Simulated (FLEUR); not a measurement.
# Ge (Fd-3m) in FLEUR: notebook, part 2 of 2

FLEUR MaX-R8.1 (later development tree). Earlier steps stand in the parts before.

### 3 Equation of state, revPBE, 21.28 Å³/atom (volume scaled by 0.94)

File inp.xml:

```xml
<?xml version="1.0" encoding="UTF-8" standalone="no"?>
<fleurInput fleurInputVersion="0.39">
   <comment>
      Ge                                                                                                  
   </comment>
   <calculationSetup>
      <cutoffs Kmax="3.99" Gmax="12.4" GmaxXC="12.4" numbands="0"/>
      <scfLoop itmax="60" minDistance="0.00001" maxIterBroyd="15" imix="Anderson" alpha="0.05" precondParam="0.0" spinf="2.0" sdNocoIR="T"/>
      <coreElectrons ctail="T" frcor="F" kcrel="0" coretail_lmax="0"/>
      <xcFunctional name="rpbe" relativisticCorrections="F"/>
      <magnetism jspins="1"/>
      <soc l_soc="F" theta="0.0" phi="0.0" spav="F"/>
      <expertModes spex="0" secvar="F"/>
      <geometryOptimization l_f="F" forcealpha="1.0" forcemix="BFGS" epsdisp="0.00001" epsforce="0.00001"/>
      <ldaU l_linMix="F" mixParam="0.05" spinf="1.0"/>
   </calculationSetup>
   <cell>
      <bzIntegration valenceElectrons="44.0" mode="hist" fermiSmearingEnergy="0.00183747">
         <kPointListSelection listName="default-1"/>
         <!-- k-points included here -->
         <xi:include xmlns:xi="http://www.w3.org/2001/XInclude" href="kpts.xml"> </xi:include>
      </bzIntegration>
      <!-- symmetry operations included here -->
      <xi:include xmlns:xi="http://www.w3.org/2001/XInclude" href="sym.xml"> </xi:include>
      <bulkLattice scale="0.9795861087">
         <bravaisMatrix>
            <row-1>    0.0000000000000000     5.3458651311421859     5.3458651311421859</row-1>
            <row-2>    5.3458651311421859     0.0000000000000000     5.3458651311421859</row-2>
            <row-3>    5.3458651311421859     5.3458651311421859     0.0000000000000000</row-3>
         </bravaisMatrix>
      </bulkLattice>
   </cell>
   <atomSpecies>
      <species name="Germanium (Ge)" element="Ge" atomicNumber="32">
         <mtSphere radius="2.08" gridPoints="707" logIncrement="0.017"/>
         <atomicCutoffs lmax="9" lnonsphr="7"/>
         <electronConfig flipSpins="F">
            <coreConfig>(1s1/2) (2s1/2) (2p1/2) (2p3/2)</coreConfig>
            <valenceConfig>(3s1/2) (3p1/2) (3p3/2) (4s1/2) (3d3/2) (3d5/2) (4p1/2) (4p3/2)</valenceConfig>
            <stateOccupation state="(4p1/2)" spinUp="0.333333" spinDown="0.333333"/>
            <stateOccupation state="(4p3/2)" spinUp="0.666667" spinDown="0.666667"/>
         </electronConfig>
         <energyParameters s="4" p="4" d="3" f="4"/>
         <lo type="SCLO" l="0" n="3" eDeriv="0"/>
         <lo type="SCLO" l="1" n="3" eDeriv="0"/>
         <lo type="SCLO" l="1" n="3" eDeriv="1"/>
         <lo type="HELO" l="2" n="4" eDeriv="0"/>
         <lo type="HELO" l="2" n="4" eDeriv="1"/>
         <lo type="SCLO" l="3" n="4" eDeriv="2"/>
      </species>
   </atomSpecies>
   <atomGroups>
      <atomGroup species="Germanium (Ge)">
         <relPos label="                   1">-3.000/8.000 -3.000/8.000 -3.000/8.000</relPos>
         <relPos label="                   2">3.000/8.000 3.000/8.000 3.000/8.000</relPos>
         <force calculate="T" relaxXYZ="TTT"/>
      </atomGroup>
   </atomGroups>
   <output dos="F" band="F" slice="F">
      <checks vchk="F" cdinf="F"/>
      <bandDOS minEnergy="-.5*Htr" maxEnergy="0.5*Htr" sigma="0.015" storeEVData="T"/>
      <vacuumDOS vacdos="F" integ="F" star="F" nstars="0" locx1="0.0" locy1="0.0" locx2="0.0" locy2="0.0" nstm="0" tworkf="0.0"/>
      <unfoldingBand unfoldBand="F" supercellX="1" supercellY="1" supercellZ="1"/>
      <plotting iplot="0" polar="F">
         <plot TwoD="T" vec1="  1.0  0.0  0.0" vec2="  0.0  1.0  0.0" vec3="  0.0  0.0  1.0" zero="  0.0  0.0  0.0" file="plot"/>
      </plotting>
      <chargeDensitySlicing numkpt="0" minEigenval="0.0" maxEigenval="0.0" nnne="0" pallst="F"/>
      <specialOutput eonly="F"/>
      <moessbauerParams electricFieldGradient="T" isomerShift="T" coreHyperfine="T" valenceHyperfine="T"/>
      <magneticCircularDichroism mcd="F" energyLo="-10.0" energyUp="0.0"/>
   </output>
  <!-- We include the file relax.xml here to enable relaxations (see documentation) -->
  <xi:include xmlns:xi="http://www.w3.org/2001/XInclude" href="relax.xml"> <xi:fallback/> </xi:include>
</fleurInput>
```

Potentials or basis: all-electron, FLAPW.

The run is started by

```sh
$ inpgen -f crystal.txt -profile fastHighL
$ # inp.xml edited to the form shown
$ fleur_MPI
```

Output:

```text
Welcome to FLEUR        (www.flapw.de)
      MaX-Release 8.1          (www.max-centre.eu)

 ========== k-point set info ==========
 Selected k-point list: default-1
 k-point list type: mesh
 8 x 8 x 8
 Number of k points: 29

 ------------Calculation Setup---------------------------
 Number of MPI-tasks      :            1
 Number of PE/node        :            1
 Number of OMP-threads    :            1
 Most efficient MPI parallelization for:
           1          29
 Additional eigenvalue parallelization possible
 Number of basis functions:          415
 Approximate size of matrices (H+S) per k-point:         0.003 GB
 --------------------------------------------------------
 Iteration:     1   Distance:       7.08150095 me/bohr^3
 Iteration:     2   Distance:       6.63245945 me/bohr^3
 Iteration:     3   Distance:       2.51806060 me/bohr^3
 Iteration:     4   Distance:       0.40901037 me/bohr^3
 Iteration:     5   Distance:       0.36103956 me/bohr^3
 Iteration:     6   Distance:       0.05244724 me/bohr^3
 Iteration:     7   Distance:       0.08343232 me/bohr^3
 Iteration:     8   Distance:       0.00907717 me/bohr^3
 Iteration:     9   Distance:       0.00377693 me/bohr^3
 Iteration:    10   Distance:       0.00106193 me/bohr^3
 Iteration:    11   Distance:       0.00012069 me/bohr^3
 Iteration:    12   Distance:       0.00013917 me/bohr^3
 Iteration:    13   Distance:       0.00000543 me/bohr^3

 ********************************************************************
 Run finished successfully
 Stop message:
   all done
 ********************************************************************
```

out.xml (last iteration):

```text
<iteration numberForCurrentRun="   13" overallNumber="   13">
         <energyParameters units="Htr">
            <atomicEP atomType="1" spin="1" branch="4s" branchLowest="-5.77" branchHighest="1.22" value="-0.1629273789"/>
            <atomicEP atomType="1" spin="1" branch="4p" branchLowest="-3.82" branchHighest="1.95" value="0.0363288181"/>
            <atomicEP atomType="1" spin="1" branch="3d" branchLowest="-9.99" branchHighest="-0.62" value="-0.6497491365"/>
            <atomicEP atomType="1" spin="1" branch="4f" branchLowest="-9.99" branchHighest="3.89" value="0.3868260486"/>
            <loAtomicEP atomType="1" spin="1" branch="3s" branchLowest="-49.98" branchHighest="-5.77" value="-5.7732966178"/>
            <loAtomicEP atomType="1" spin="1" branch="3p" branchLowest="-43.61" branchHighest="-3.82" value="-3.8299779130"/>
            <loAtomicEP atomType="1" spin="1" branch="3p" branchLowest="-43.61" branchHighest="-3.82" value="-3.8299779130"/>
            <heloAtomicEP atomType="1" spin="1" branch="4d" branchLowest="2.31" branchHighest="2.31" value="2.3103143222"/>
            <heloAtomicEP atomType="1" spin="1" branch="4d" branchLowest="2.31" branchHighest="2.31" value="2.3103143222"/>
[... 76 lines left out ...]
            <densityEffectivePotentialIntegral value="-6700.9924468378"/>
            <chargeDenXCDenIntegral value="-159.8678512490"/>
            <FockExchangeEnergyValence value="0.0000000000"/>
            <FockExchangeEnergyCore value="0.0000000000"/>
            <atomTypeDependentContributions atomType="1">
               <electronNucleiInteractionDifferentMTs value="5042.7539716093"/>
               <MadelungTerm value="-35.6117886056"/>
            </atomTypeDependentContributions>
            <tkbTimesEntropy value="0.0000039155"/>
            <freeEnergy value="-4198.4575700856"/>
            <extrapolationTo0K value="-4198.4575681278"/>
         </totalEnergy>
         <densityConvergence units="me/bohr^3">
            <chargeDensity spin="1" distance="0.0000054343"/>
         </densityConvergence>
      </iteration>
```

Run time: 20 s. Hardware: 1 thread of Intel Xeon Platinum 8488C (Sapphire Rapids), shared host; peak memory 0.08 GiB.

What came out:

- Free energy: -114245.8506 eV
- Band gap on the k mesh: 0.44 eV, indirect (least direct gap 0.71 eV)
- Valence electrons inside the program's atomic spheres: Ge 19.82 (radii Ge 2.08 bohr)

Caveat: the plane-wave cutoff is short for the semicore states, which can make moduli rough.

### 4 Equation of state, revPBE, 21.73 Å³/atom (volume scaled by 0.96)

inp.xml, as its differences from that of step 3:

```diff
@@ -24,3 +24,3 @@
       <xi:include xmlns:xi="http://www.w3.org/2001/XInclude" href="sym.xml"> </xi:include>
-      <bulkLattice scale="0.9795861087">
+      <bulkLattice scale="0.9864848297">
          <bravaisMatrix>
```

The run is started by

```sh
$ inpgen -f crystal.txt -profile fastHighL
$ # inp.xml edited to the form shown
$ fleur_MPI
```

It took 21 s on 1 thread of Intel Xeon Platinum 8488C (Sapphire Rapids), shared host; peak memory 0.09 GiB.

The run converged. Its results:

* Free energy: -114245.9036 eV
* Band gap on the k mesh: 0.38 eV, indirect (least direct gap 0.51 eV)
* Valence electrons inside the program's atomic spheres: Ge 19.80 (radii Ge 2.08 bohr)

Caveat: the plane-wave cutoff is short for the semicore states, which can make moduli rough.

### 5 Equation of state, revPBE, 22.64 Å³/atom

inp.xml, as its differences from that of step 4:

```diff
@@ -24,3 +24,3 @@
       <xi:include xmlns:xi="http://www.w3.org/2001/XInclude" href="sym.xml"> </xi:include>
-      <bulkLattice scale="0.9864848297">
+      <bulkLattice scale="1.0000000000">
          <bravaisMatrix>
```

The run is started by

```sh
$ inpgen -f crystal.txt -profile fastHighL
$ # inp.xml edited to the form shown
$ fleur_MPI
```

Wall time 21 s (1 thread of Intel Xeon Platinum 8488C (Sapphire Rapids), shared host); peak memory 0.09 GiB.

The run converged. Its results:

| Quantity | Value |
| --- | --- |
| Free energy | -114245.9770 eV |
| Band gap on the k mesh | 0.13 eV, direct |
| Valence electrons inside the program's atomic spheres | Ge 19.77 (radii Ge 2.08 bohr) |

Caveat: the plane-wave cutoff is short for the semicore states, which can make moduli rough.

### 6 Equation of state, revPBE, 23.54 Å³/atom (volume scaled by 1.04)

inp.xml, as its differences from that of step 5:

```diff
@@ -24,3 +24,3 @@
       <xi:include xmlns:xi="http://www.w3.org/2001/XInclude" href="sym.xml"> </xi:include>
-      <bulkLattice scale="1.0000000000">
+      <bulkLattice scale="1.0131594038">
          <bravaisMatrix>
```

Potentials or basis: all-electron, FLAPW.

The run is started by

```sh
$ inpgen -f crystal.txt -profile fastHighL
$ # inp.xml edited to the form shown
$ fleur_MPI
```

Run time: 22 s. Hardware: 1 thread of Intel Xeon Platinum 8488C (Sapphire Rapids), shared host; peak memory 0.09 GiB.

Results (log left out):

- Free energy: -114246.0153 eV
- Band gap on the k mesh: none (metal or under the smearing width)
- Valence electrons inside the program's atomic spheres: Ge 19.74 (radii Ge 2.08 bohr)

Caveat: the plane-wave cutoff is short for the semicore states, which can make moduli rough.

### 7 Equation of state, revPBE, 24.00 Å³/atom (volume scaled by 1.06)

inp.xml, as its differences from that of step 6:

```diff
@@ -24,3 +24,3 @@
       <xi:include xmlns:xi="http://www.w3.org/2001/XInclude" href="sym.xml"> </xi:include>
-      <bulkLattice scale="1.0131594038">
+      <bulkLattice scale="1.0196128224">
          <bravaisMatrix>
```

The run is started by

```sh
$ inpgen -f crystal.txt -profile fastHighL
$ # inp.xml edited to the form shown
$ fleur_MPI
```

Run time: 23 s. Hardware: 1 thread of Intel Xeon Platinum 8488C (Sapphire Rapids), shared host; peak memory 0.09 GiB.

Results (log left out):

* Free energy: -114246.0241 eV
* Band gap on the k mesh: none (metal or under the smearing width)
* Valence electrons inside the program's atomic spheres: Ge 19.73 (radii Ge 2.08 bohr)

Caveat: the plane-wave cutoff is short for the semicore states, which can make moduli rough.

### 8 Equation of state, revPBE

No new run: the results of the series are fitted here.

Results:

```yaml
Equilibrium_volume: "24.47 Å³/atom (rough: see the caveat)"
Bulk_modulus: 48 GPa (rough)
```

Energy against volume, from the lowest point:
| volume (Å³/atom) | energy (meV/atom) |
| --- | --- |
| 21.281 | 86.74 |
| 21.733 | 60.25 |
| 22.639 | 23.53 |
| 23.545 | 4.38 |
| 23.997 | 0.00 |

Caveat: the minimum lies near or beyond the end of the volumes run; the plane-wave cutoff is short for the semicore states, which can make moduli rough.

### 9 How close it comes

Step 2. A measured gap of Ge is 0.744 eV (indirect; 0 K; “Temperature-dependent photoluminescence in Ge: experiment and theory”, 2020, arxiv:2003.00143); the calculated 0.13 eV misses it by -0.61 eV. 3 values of this kind are on record (0.666 to 0.807 eV); this one was drawn at random among those near their median. Spin-orbit coupling on Ge is left out. The value is that of revPBE, without temperature or zero-point motion. Semilocal functionals fall short of measured gaps as a rule.
